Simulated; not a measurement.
# As (Pm-3m): notebook

Runs on As. Level: PBEsol. Tasks: relaxation of cell and atoms.

Program: an electronic-structure code. These are calculated values, not measurements. Logs are shortened: lines on timing, memory, paths and dates and some standing lists are left out, and cuts for length are marked.

### Step 1. The structure

It takes space group Pm-3m (No. 221, cubic). Conventional cell: a = 2.704 Å, b = 2.704 Å, c = 2.704 Å, α = 90.00°, β = 90.00°, γ = 90.00°. As (site symmetry m-3m) has 6 As at 2.70 Å as nearest neighbours.

This isn't the form of As at room conditions, which is rhombohedral.

### Step 2. Relaxation of cell and atoms, PBEsol, target pressure 20 GPa, at which the enthalpy is minimised

Input file input.yaml:

```yaml
crystal:
  lattice:
    - [2.7036817444, 0.0, 0.0]
    - [0.0, 2.7036817444, 0.0]
    - [0.0, 0.0, 2.7036817444]
  atoms:
    - { symbol: As, position: [0.5, 0.5, 0.5] }
hamiltonian:
  xc: pbesol
  pseudopotentials: { kind: paw }
kpoints:
  mp_grid: { grid: [10, 10, 10] }
scf:
  occupations: { method: fermi_dirac, width: 0.05 }
output:
  forces: true
  stress: true
  eigenvalues: true
  write_density: true
  write_potential: true
  elf: true
  volumetric_format: npy
relax:
  f_tol: 0.01
  max_steps: 40
  cell: { stress_tol: 0.05, p_target: 20.0 }
```

Potentials or basis: built-in PAW.

Run with:

```
dft run input.yaml --threads 2 --pin off --max-ram 5632MiB --backend cpu --events-out ev --progress --plain --runs-dir out
```

Log:

```text
Warning: RAYON_NUM_THREADS=2 ignored (pool sized by the plan → 2); use --threads N
Engine: dft, aarch64-unknown-linux-gnu
Pseudopotentials: kind: paw
Pseudopotential: As, paw, valence charge 15, recommended cutoff 420 eV (normal), As.paw
Functional definition: PBEsol
  exchange = pbesol_x
  correlation = pbesol_c
Crystal: 1 atoms, lattice volume = 19.764 Å³
Basis set: ecut = 420 eV, 389 PW (Γ), exchange–correlation on 40×40×40 points (8 copies of the dense FFT grid, shifted against one another)
Bands: 12, of which v1, the nominal top of the filled ones, is band 8 counted from 1 (7 counted from 0)
Symmetry: 48 space group operations
Space group: Pm-3m (ITA 221), of the structure as read, at distance tolerance 2.7e-5 Å
k-points: 56 of 1000
Non-local potential: As, projectors of the file, l = 0: 2, l = 1: 2, l = 2: 3, l = 3: 1
PAW form: soft (Blöchl's): semilocal exchange-correlation on the pseudo side does not see the compensation charge
PAW frozen core: As, regenerated for the run's functional, and the local potential with it (the file was generated under x = pbe(κ = 0.804, μ = 0.2195149727645171), c = pbe(β = 0.06672455060314922))
PAW one-centre angular grid: As, 590 points (default); XC on 64 Gauss nodes
Initial density: superposition of atomic densities (neutral atoms: chi_scale 0, normalization atom), corrected by the library's trained network
Initial wavefunctions: pseudopotential atomic-orbital guess
Functional: x = pbesol(κ = 0.804, μ = 0.12345679012345678), c = pbesol(β = 0.046)
SCF iter   1: F=—  HF=-4812.958611 eV  |F-HF|=—  |Δ(HF+E_count)|=         —  Δρ=8.48e-4  dr2=4.45e-5  ethr=1.77e-3  ⟨swp⟩=5.5  Hψ=3995  notcnv=0
preconditioner: auto → none  [metal: Δε(μ)=0.044 eV  Ē_g=15.055 eV  σ=0.050 eV  W_gap=0.21  n_scr=6 (ndim 8)  ℏωp=18.7 eV  f_vac=0.001  D(μ)=0.32/eV (n_scr^D=0)  sad-step TF]
SCF iter   2: F=—  HF=-4812.958282 eV  |F-HF|=—  |Δ(HF+E_count)|=   3.29e-4  Δρ=4.39e-4  dr2=1.35e-5  ethr=2.97e-7  ⟨swp⟩=2.1  Hψ=1553  notcnv=0
SCF iter   3: F=—  HF=-4812.958294 eV  |F-HF|=—  |Δ(HF+E_count)|=   1.20e-5  Δρ=1.55e-4  dr2=2.13e-6  ethr=9.00e-8  ⟨swp⟩=2.1  Hψ=1048  notcnv=0
SCF iter   4: F=—  HF=-4812.958298 eV  |F-HF|=—  |Δ(HF+E_count)|=   3.50e-6  Δρ=4.03e-5  dr2=3.53e-7  ethr=1.42e-8  ⟨swp⟩=2.0  Hψ=1071  notcnv=0
SCF iter   5: F=—  HF=-4812.958297 eV  |F-HF|=—  |Δ(HF+E_count)|=   4.02e-7  Δρ=2.02e-5  dr2=9.13e-8  ethr=2.35e-9  ⟨swp⟩=2.0  Hψ=1040  notcnv=0
SCF iter   6: F=-4812.958297 eV  HF=-4812.958297 eV  |F-HF|=2.76e-9  |Δ(HF+E_count)|=   1.17e-7  Δρ=2.18e-6  dr2=1.01e-9  ethr=6.09e-10  ⟨swp⟩=8.3  Hψ=4253  notcnv=0
SCF 1 converged in 6 iterations: F = -4812.958297 eV  dr2 = 1.01e-9
relax step   1: F+E_penalty+E_count = -4812.95829737 eV  Δ(F+E_penalty+E_count) = +0.000e0 eV  max|allowed force component| = 0.000e0 eV/Å  Δτ_max = 0.0000 Å  P = -1.562 GPa  Ω = 19.764 Å³  (6 SCF iters, dr2 threshold 1.00e-7 eV, accepted)
Crystal: 1 atoms, lattice volume = 17.012 Å³
Basis set: ecut = 420 eV, 341 PW (Γ), exchange–correlation on 40×40×40 points (8 copies of the dense FFT grid, shifted against one another)
Initial density: handed on by an earlier stage of this run
Initial wavefunctions: those handed on with the density
iter 1 solved again at ethr=4.21e-5 eV; its pass at ethr=3.10e-3 eV (dr2=6.31e-3 eV) is discarded
SCF iter   1: F=—  HF=-4812.852916 eV  |F-HF|=—  |Δ(HF+E_count)|=         —  Δρ=5.90e-3  dr2=6.31e-3  ethr=4.21e-5  ⟨swp⟩=1.0  Hψ=5312  notcnv=0
preconditioner: auto → none  [metal: Δε(μ)=0.111 eV  Ē_g=16.318 eV  σ=0.050 eV  W_gap=0.41  n_scr=6 (ndim 8)  ℏωp=20.1 eV  f_vac=0.000  D(μ)=0.28/eV (n_scr^D=0)]
SCF iter   2: F=—  HF=-4812.852201 eV  |F-HF|=—  |Δ(HF+E_count)|=   7.15e-4  Δρ=2.77e-3  dr2=1.18e-3  ethr=4.21e-5  ⟨swp⟩=2.0  Hψ=1026  notcnv=0
SCF iter   3: F=—  HF=-4812.852300 eV  |F-HF|=—  |Δ(HF+E_count)|=   9.87e-5  Δρ=4.01e-4  dr2=2.26e-5  ethr=7.89e-6  ⟨swp⟩=2.0  Hψ=772  notcnv=0
SCF iter   4: F=—  HF=-4812.852280 eV  |F-HF|=—  |Δ(HF+E_count)|=   1.99e-5  Δρ=1.05e-4  dr2=7.82e-7  ethr=1.51e-7  ⟨swp⟩=2.0  Hψ=1094  notcnv=0
SCF iter   5: F=-4812.852280 eV  HF=-4812.852280 eV  |F-HF|=8.55e-11  |Δ(HF+E_count)|=   3.45e-7  Δρ=5.88e-6  dr2=2.23e-9  ethr=6.67e-10  ⟨swp⟩=8.1  Hψ=4424  notcnv=0
SCF 2 converged in 5 iterations: F = -4812.852280 eV  dr2 = 2.23e-9
relax step   2: F+E_penalty+E_count = -4812.85228032 eV  Δ(F+E_penalty+E_count) = +1.060e-1 eV  max|allowed force component| = 0.000e0 eV/Å  Δτ_max = 0.0000 Å  P = +16.371 GPa  Ω = 17.012 Å³  energy of the carried Pulay correction = +5.049e-4 eV  (5 SCF iters, dr2 threshold 1.00e-7 eV, accepted)
Crystal: 1 atoms, lattice volume = 16.546 Å³
iter 1 solved again at ethr=1.58e-6 eV; its pass at ethr=3.10e-3 eV (dr2=2.37e-4 eV) is discarded
SCF iter   1: F=—  HF=-4812.798346 eV  |F-HF|=—  |Δ(HF+E_count)|=         —  Δρ=1.21e-3  dr2=2.35e-4  ethr=1.58e-6  ⟨swp⟩=1.8  Hψ=4910  notcnv=0
preconditioner: auto → none  [insulator: Δε(μ)=0.130 eV  Ē_g=16.544 eV  σ=0.050 eV  W_gap=0.54  n_scr=6 (ndim 8)  ℏωp=20.4 eV  f_vac=0.000  D(μ)=0.35/eV (n_scr^D=0)  ε∞_Penn≈2.5]
SCF iter   2: F=—  HF=-4812.798338 eV  |F-HF|=—  |Δ(HF+E_count)|=   7.39e-6  Δρ=5.89e-4  dr2=4.74e-5  ethr=1.57e-6  ⟨swp⟩=2.0  Hψ=1064  notcnv=0
SCF iter   3: F=—  HF=-4812.798342 eV  |F-HF|=—  |Δ(HF+E_count)|=   3.66e-6  Δρ=8.76e-5  dr2=9.70e-7  ethr=3.16e-7  ⟨swp⟩=1.0  Hψ=672  notcnv=0
SCF iter   4: F=-4812.798341 eV  HF=-4812.798341 eV  |F-HF|=8.76e-9  |Δ(HF+E_count)|=   6.69e-7  Δρ=2.03e-5  dr2=2.58e-8  ethr=6.67e-10  ⟨swp⟩=8.1  Hψ=5136  notcnv=0
SCF 3 converged in 4 iterations: F = -4812.798341 eV  dr2 = 2.58e-8
relax step   3: F+E_penalty+E_count = -4812.79834123 eV  Δ(F+E_penalty+E_count) = +5.394e-2 eV  max|allowed force component| = 0.000e0 eV/Å  Δτ_max = 0.0000 Å  P = +20.845 GPa  Ω = 16.546 Å³  energy of the carried Pulay correction = +5.979e-4 eV  (4 SCF iters, dr2 threshold 1.00e-7 eV, accepted)
Crystal: 1 atoms, lattice volume = 16.632 Å³
iter 1 solved again at ethr=5.48e-8 eV; its pass at ethr=3.10e-3 eV (dr2=8.22e-6 eV) is discarded
SCF iter   1: F=—  HF=-4812.809293 eV  |F-HF|=—  |Δ(HF+E_count)|=         —  Δρ=2.28e-4  dr2=7.95e-6  ethr=5.48e-8  ⟨swp⟩=2.0  Hψ=4798  notcnv=0
preconditioner: auto → none  [insulator: Δε(μ)=0.122 eV  Ē_g=16.494 eV  σ=0.050 eV  W_gap=0.50  n_scr=6 (ndim 8)  ℏωp=20.4 eV  f_vac=0.000  D(μ)=0.34/eV (n_scr^D=0)  ε∞_Penn≈2.5]
SCF iter   2: F=—  HF=-4812.809289 eV  |F-HF|=—  |Δ(HF+E_count)|=   4.46e-6  Δρ=1.11e-4  dr2=1.64e-6  ethr=5.30e-8  ⟨swp⟩=2.0  Hψ=1065  notcnv=0
SCF iter   3: F=-4812.809289 eV  HF=-4812.809289 eV  |F-HF|=6.38e-8  |Δ(HF+E_count)|=   3.12e-7  Δρ=1.58e-5  dr2=3.10e-8  ethr=6.67e-10  ⟨swp⟩=5.6  Hψ=3285  notcnv=0
SCF 4 converged in 3 iterations: F = -4812.809289 eV  dr2 = 3.10e-8
relax step   4: F+E_penalty+E_count = -4812.80928925 eV  Δ(F+E_penalty+E_count) = -1.095e-2 eV  max|allowed force component| = 0.000e0 eV/Å  Δτ_max = 0.0000 Å  P = +20.009 GPa  Ω = 16.632 Å³  energy of the carried Pulay correction = +5.806e-4 eV  (3 SCF iters, dr2 threshold 1.00e-7 eV, accepted)
Basis set: ecut = 420 eV, 341 PW (Γ), exchange–correlation on 36×36×36 points (8 copies of the dense FFT grid, shifted against one another)
Initial wavefunctions: pseudopotential atomic-orbital guess (no wavefunctions were taken with the density)
iter 1 solved again at ethr=2.37e-8 eV; its pass at ethr=3.10e-3 eV (dr2=3.56e-6 eV) is discarded
SCF iter   1: F=—  HF=-4812.808795 eV  |F-HF|=—  |Δ(HF+E_count)|=         —  Δρ=9.45e-5  dr2=4.38e-7  ethr=2.37e-8  ⟨swp⟩=2.9  Hψ=5726  notcnv=0
SCF iter   2: F=—  HF=-4812.808797 eV  |F-HF|=—  |Δ(HF+E_count)|=   1.82e-6  Δρ=5.90e-5  dr2=2.21e-7  ethr=2.92e-9  ⟨swp⟩=2.0  Hψ=1047  notcnv=0
SCF iter   3: F=—  HF=-4812.808797 eV  |F-HF|=—  |Δ(HF+E_count)|=   5.37e-8  Δρ=1.60e-5  dr2=1.03e-8  ethr=1.47e-9  ⟨swp⟩=1.9  Hψ=765  notcnv=0
SCF iter   4: F=—  HF=-4812.808797 eV  |F-HF|=—  |Δ(HF+E_count)|=   6.43e-9  Δρ=2.48e-6  dr2=4.08e-10  ethr=6.86e-11  ⟨swp⟩=2.0  Hψ=1030  notcnv=0
SCF iter   5: F=-4812.808797 eV  HF=-4812.808797 eV  |F-HF|=3.64e-12  |Δ(HF+E_count)|=  6.46e-11  Δρ=7.18e-8  dr2=4.95e-13  ethr=1.00e-12  ⟨swp⟩=3.6  Hψ=2633  notcnv=0
SCF 5 converged in 5 iterations: F = -4812.808797 eV  dr2 = 4.95e-13
relax step   5: F+E_penalty+E_count = -4812.80879677 eV  Δ(F+E_penalty+E_count) = +4.925e-4 eV  max|allowed force component| = 0.000e0 eV/Å  Δτ_max = 0.0000 Å  P = +19.999 GPa  Ω = 16.632 Å³  stress off target by 7.73e-4 GPa  SCF on the basis re-selected at this cell (its energy is not comparable with the rows above)  (5 SCF iters)
basis re-selected at this cell: Δ(F+E_penalty+E_count) = +4.925e-4 eV, ΔP = -0.010 GPa vs the last step (what re-selecting the basis moved, of the pressure what is left beyond the Pulay correction that the steps carried, after the strain that the cell walked since its last selection, with what the two solves' SCF thresholds leave and, on support functions, any second-order correction that the steps lacked; it is no measure of the basis error at this ecutwfc). The dense FFT grid was sized anew with the basis: this SCF ran on 18×18×18 points, the steps before it on 20×20×20, so part of this shift can come from that change (see relax.cell in the input reference). This SCF's stress stands 7.73e-4 GPa from its target on what of the cell is left free (relax.cell.stress_tol is 5.00e-2 GPa) and its largest allowed force component is 0.00e0 eV/Å (relax.f_tol is 1.00e-2 eV/Å): within both
SCF converged after 5 iterations
Free energy (F): -4812.808797 eV
Harris-Foulkes:  -4812.808797 eV  (|F-HF|=3.64e-12)
Internal energy: -4812.806038 eV  (E = F + TS)
E sigma→0 (E₀):  -4812.807417 eV
Entropy (-TS):   -0.002759 eV (-2.759 meV/atom)
Fermi energy:    14.686595 eV
--- Per-component energies (eV) ---
  E_band       = -173.916945
  E_kinetic    = 106.233094
  E_local      = -1394.196437  (includes V_loc(G=0)·N_el)
  E_nonlocal   = -667.925496
  E_hartree    = 816.114543
  E_xc         = -80.469276
  E_vxc        = -81.561335  (∫ρ·V_xc dr)
  E_paw        = -1792.895728  (= ΣΔE_a)
  E_vpaw       = 231.304131  (= ΣTr[D̂ρ^β])
  E_aug_tail   = 0.000006  (compensation charges beyond the density's cutoff)
  E_ewald      = -1800.633173
  E_core_change = 0.966429  (= ΣΔE_core)
  E_smearing   = -0.002759  (= −TS)
  E_closure    = 0.000000  (closes the sum)
  Σ components = -4812.808797   (vs F -4812.808797, Δ=0.00e0)
--- Forces (eV/Å), atoms counted from 1 ---
  atom   1  As     0.00000000    -0.00000000    -0.00000000
  max |Σ_I F_I| component: 1.31e-31 eV/Å
--- Stress (GPa, compression-positive) ---
       19.999227      -0.000000      -0.000000
       -0.000000      19.999227       0.000000
       -0.000000       0.000000      19.999227
  P = ⅓ Tr σ = 19.9992 GPa (199.992 kbar)
--- Band table (eV; the first three rows and the last of 56) ---
  k-point 0: bands = ["-21.4672", "-21.4672", "-21.2823", "-21.2823", "-21.2823", "-1.9401", "19.6008", "19.6008", "19.6008", "23.5678", "23.5678", "26.7714"]
  k-point 1: bands = ["-21.4664", "-21.4522", "-21.2869", "-21.2869", "-21.2819", "-1.7232", "17.0695", "19.8013", "19.8013", "23.7593", "25.2890", "28.1390"]
  k-point 2: bands = ["-21.4643", "-21.4131", "-21.2989", "-21.2989", "-21.2810", "-1.0791", "13.4982", "20.3789", "20.3789", "24.3231", "26.3939", "32.1403"]
  k-point 55: bands = ["-21.3854", "-21.3854", "-21.3854", "-21.2130", "-21.2130", "11.2409", "12.6161", "12.6161", "12.6161", "20.3873", "20.3873", "20.3873"]
--- Relaxed structure (4 steps of the walk, 4 accepted, 1 SCFs on fresh bases) ---
  F+E_penalty+E_count = -4812.80879677 eV   max|allowed force component| = 0.000e0 eV/Å   (the final SCF, on the basis selected at the relaxed cell)
  cell:  # Å, volume = 16.6323 Å³
    - [2.552606951841706, -3.113586743426031e-33, -1.0271626370065257e-33]
    - [-3.113586743426031e-33, 2.552606951841706, 1.0271626370065257e-33]
    - [-1.0271626370065257e-33, 1.0271626370065257e-33, 2.552606951841706]
  atoms:
    - { symbol: As, position: [0.5, 0.5, 0.5] }
```

Run time: 2.3 s. Hardware: 2 threads of Arm Neoverse V2, shared host; peak memory 0.28 GiB.

What came out:

```
Free energy                                            : -4812.8088 eV
Relaxed volume                                         : 16.63 Å³/atom
Relaxed cell                                           : a = 2.553 Å, b = 2.553 Å, c = 2.553 Å, α = 90.00°, β = 90.00°, γ = 90.00°
Space group after relaxing (to 0.05 Å)                 : Pm-3m (No. 221)
Energy change on relaxing (the enthalpy is what falls) : +149.5 meV/atom
Ionic steps                                            : 5
Pressure after relaxing                                : 20.0 GPa
Band gap on the k mesh                                 : none (metal or under the smearing width)
```

Step by step:
```csv
step,energy change (eV),largest force (eV/Å),volume (Å³)
1,0.0000,0.0000,19.76
2,0.1060,0.0000,17.01
3,0.1600,0.0000,16.55
4,0.1490,0.0000,16.63
5,0.1495,0.0000,16.63
```

Final structure:
```cif
data_structure
_symmetry_space_group_name_H-M 'P 1'
_symmetry_Int_Tables_number 1
_cell_length_a 2.5526
_cell_length_b 2.5526
_cell_length_c 2.5526
_cell_angle_alpha 90.000
_cell_angle_beta 90.000
_cell_angle_gamma 90.000
_cell_volume 16.63
loop_
_atom_site_label
_atom_site_type_symbol
_atom_site_fract_x
_atom_site_fract_y
_atom_site_fract_z
_atom_site_occupancy
As1 As 0.50000 0.50000 0.50000 1
```

Levels at points of the mesh, in eV from the Fermi level:
```
              k point  band 6  band 7  band 8  band 9  band 10  band 11
   (0.00, 0.00, 0.00)  -16.63    4.91    4.91    4.91     8.88     8.88
  (0.00, 0.00, -0.50)  -12.63   -8.36    7.91    7.91    12.18    15.14
 (0.00, -0.50, -0.50)   -8.37   -5.10   -5.10    1.69    10.82    19.36
(-0.50, -0.50, -0.50)   -3.45   -2.07   -2.07   -2.07     5.70     5.70
```

Caveat: the volume moved by over 15 %; the plane-wave basis is chosen anew once the cell has moved, so the energies of steps on either side of that aren't comparable; the PAW data sets come from PBE, with cores solved anew for the run's functional, which leaves a small shift of forces and pressure.

### Step 3. Relaxation of cell and atoms, PBEsol, target pressure 30 GPa, at which the enthalpy is minimised

input.yaml: that of step 2 with these lines changed.

```diff
@@ -25,2 +25,2 @@
   max_steps: 40
-  cell: { stress_tol: 0.05, p_target: 20.0 }
+  cell: { stress_tol: 0.05, p_target: 30.0 }
```

Potentials or basis: built-in PAW.

Run with:

```
dft run input.yaml --threads 2 --pin off --max-ram 5632MiB --backend cpu --events-out ev --progress --plain --runs-dir out
```

Run time: 2.8 s. Hardware: 2 threads of Arm Neoverse V2, shared host; peak memory 0.28 GiB.

The run converged. Its results:

```
Free energy                                            : -4812.6659 eV
Relaxed volume                                         : 15.71 Å³/atom
Relaxed cell                                           : a = 2.504 Å, b = 2.504 Å, c = 2.504 Å, α = 90.00°, β = 90.00°, γ = 90.00°
Space group after relaxing (to 0.05 Å)                 : Pm-3m (No. 221)
Energy change on relaxing (the enthalpy is what falls) : +292.4 meV/atom
Ionic steps                                            : 6
Pressure after relaxing                                : 30.0 GPa
Band gap on the k mesh                                 : none (metal or under the smearing width)
```

Step by step:
```csv
step,energy change (eV),largest force (eV/Å),volume (Å³)
1,0.0000,0.0000,19.76
2,0.1060,0.0000,17.01
3,0.3554,0.0000,15.39
4,0.2861,0.0000,15.74
5,0.2918,0.0000,15.71
6,0.2924,0.0000,15.71
```

Final structure:
```cif
data_structure
_symmetry_space_group_name_H-M 'P 1'
_symmetry_Int_Tables_number 1
_cell_length_a 2.5044
_cell_length_b 2.5044
_cell_length_c 2.5044
_cell_angle_alpha 90.000
_cell_angle_beta 90.000
_cell_angle_gamma 90.000
_cell_volume 15.71
loop_
_atom_site_label
_atom_site_type_symbol
_atom_site_fract_x
_atom_site_fract_y
_atom_site_fract_z
_atom_site_occupancy
As1 As 0.50000 0.50000 0.50000 1
```

Levels at points of the mesh, in eV from the Fermi level:
```tsv
k point	band 4	band 5	band 6	band 7	band 8	band 9	band 10	band 11	band 12
(0.00, 0.00, 0.00)	-36.15	-36.15	-17.37	5.05	5.05	5.05	8.85	8.85	12.55
(0.00, 0.00, -0.50)	-36.19	-36.15	-13.06	-9.01	8.31	8.31	12.33	15.40	16.23
(0.00, -0.50, -0.50)	-36.20	-36.08	-8.45	-5.54	-5.54	1.29	11.52	19.89	19.89
(-0.50, -0.50, -0.50)	-36.07	-36.07	-3.00	-2.29	-2.29	-2.29	5.48	5.48	5.48
```

Caveat: the volume moved by over 15 %; the plane-wave basis is chosen anew once the cell has moved, so the energies of steps on either side of that aren't comparable; the PAW data sets come from PBE, with cores solved anew for the run's functional, which leaves a small shift of forces and pressure.
